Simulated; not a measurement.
**Does relaxation matter for the field gradients of KTe₂F₉?**

Start: a computed structure from the Materials Project (it need not be an observed phase), taken as it stands.

Space group P-1 (No. 2); a = 4.6812, b = 9.2467, c = 9.3395 Å, α = 108.82°, β = 95.35°, γ = 96.14°.

| site | Wyckoff | site symmetry | x | y | z |
| --- | --- | --- | --- | --- | --- |
| K | 2i | 1 | 0.6169 | 0.7612 | 0.5425 |
| Te3 | 2i | 1 | 0.6443 | 0.9099 | 0.1769 |
| Te5 | 2i | 1 | 0.8786 | 0.4625 | 0.1920 |
| F7 | 2i | 1 | 0.3023 | 0.7640 | 0.0393 |
| F9 | 2i | 1 | 0.5648 | 0.9246 | 0.8465 |
| F11 | 2i | 1 | 0.7733 | 0.5485 | 0.9150 |
| F13 | 2i | 1 | 0.1393 | 0.6004 | 0.3571 |
| F15 | 2i | 1 | 0.0122 | 0.2955 | 0.2368 |
| F17 | 2i | 1 | 0.6263 | 0.0889 | 0.6848 |
| F19 | 2i | 1 | 0.3535 | 0.5406 | 0.6430 |
| F21 | 2i | 1 | 0.1443 | 0.9364 | 0.6360 |
| F23 | 2i | 1 | 0.2563 | 0.2608 | 0.7455 |

One atom of each set is listed.

The numbers come from a DFT calculation (PBE, plane waves and PAW, scalar-relativistic, 420 eV cutoff, Γ-centred 5×3×3 k-points, Fermi–Dirac smearing 0.02 eV).

The largest force at the start is 0.83 eV/Å. Relaxing the ions at fixed cell moves them by 0.078 Å at most (atom 10, F) and 0.050 Å rms.

| site | moved (Å) | first shell before | first shell after | V_zz before (10²¹ V/m²) | η before |
| --- | --- | --- | --- | --- | --- |
| K | 0.042 | 11 F at 2.67–3.33 Å; also 1 F at 3.81 Å | 11 F at 2.66–3.27 Å | -1.05 | 0.91 |
| Te3 | 0.050 | 5 F at 1.89–2.02 Å | 5 F at 1.91–2.05 Å | -38.7 | 0.02 |
| Te5 | 0.017 | 4 F at 1.88–1.98 Å; also 1 F at 2.48 Å | 4 F at 1.90–2.02 Å; also 1 F at 2.45 Å | -37.4 | 0.45 |
| F7 | 0.069 | 1 Te at 2.02 Å; also 1 Te at 2.48 Å | 1 Te at 2.05 Å; also 1 Te at 2.45 Å | 13.32 | 0.15 |
| F9 | 0.078 | 1 Te at 1.96 Å | 1 Te at 1.99 Å | 12.74 | 0.11 |
| F11 | 0.057 | 1 Te at 1.98 Å | 1 Te at 2.02 Å | 11.74 | 0.03 |
| F13 | 0.042 | 1 Te at 1.88 Å | 1 Te at 1.91 Å | 16.64 | 0.06 |
| F17 | 0.060 | 1 Te at 1.89 Å | 1 Te at 1.91 Å | 17.76 | 0.03 |
| F19 | 0.032 | 1 Te at 1.97 Å | 1 Te at 1.99 Å | 11.68 | 0.28 |
| F23 | 0.038 | 1 Te at 2.02 Å | 1 Te at 2.04 Å | 12.58 | 0.19 |

Question: How do the gradients change?

Answer: 

```json
{"site": "K", "V_zz after": "-1.07", "η after": "0.92", "change of V_zz": "-0.02"}
{"site": "Te3", "V_zz after": "-35.6", "η after": "0.03", "change of V_zz": "+3.12"}
{"site": "Te5", "V_zz after": "-33.7", "η after": "0.49", "change of V_zz": "+3.69"}
{"site": "F7", "V_zz after": "13.54", "η after": "0.18", "change of V_zz": "+0.22"}
{"site": "F9", "V_zz after": "12.89", "η after": "0.10", "change of V_zz": "+0.15"}
{"site": "F11", "V_zz after": "11.83", "η after": "0.06", "change of V_zz": "+0.09"}
{"site": "F13", "V_zz after": "16.86", "η after": "0.04", "change of V_zz": "+0.22"}
{"site": "F17", "V_zz after": "18.26", "η after": "0.03", "change of V_zz": "+0.50"}
{"site": "F19", "V_zz after": "11.99", "η after": "0.26", "change of V_zz": "+0.31"}
{"site": "F23", "V_zz after": "12.91", "η after": "0.17", "change of V_zz": "+0.33"}
```

The largest change of V_zz is on Te5, from -37.4 to -33.7. In per cent, |V_zz| changes by +2 on K, -10 to -8 on Te, +1 to +3 on F (all sites that start above 0.5). The table leaves out 2 of the 12 sites, with |V_zz| up to 17.28; their tensors move by 0.41 at most along any direction. The statements above cover all sites.

Without spin–orbit coupling the gradients at and beside Te can be off by some per cent, at some sites by more.
Before: At this cell the principal stresses reach 5 GPa in size with PBE, which can matter for small gradients.

Of two timed runs behind this (inputs of 24 atoms), the shorter took 1.9 min of wall time and the longer 5 min, on one thread of Arm Neoverse V2. Launch command: `dft run input.yaml --threads 1 --pin off --max-ram 3072MiB --backend cpu --events-out ev --progress --plain --runs-dir out`. The hosts were shared, so the times are rough. The program was a development build.
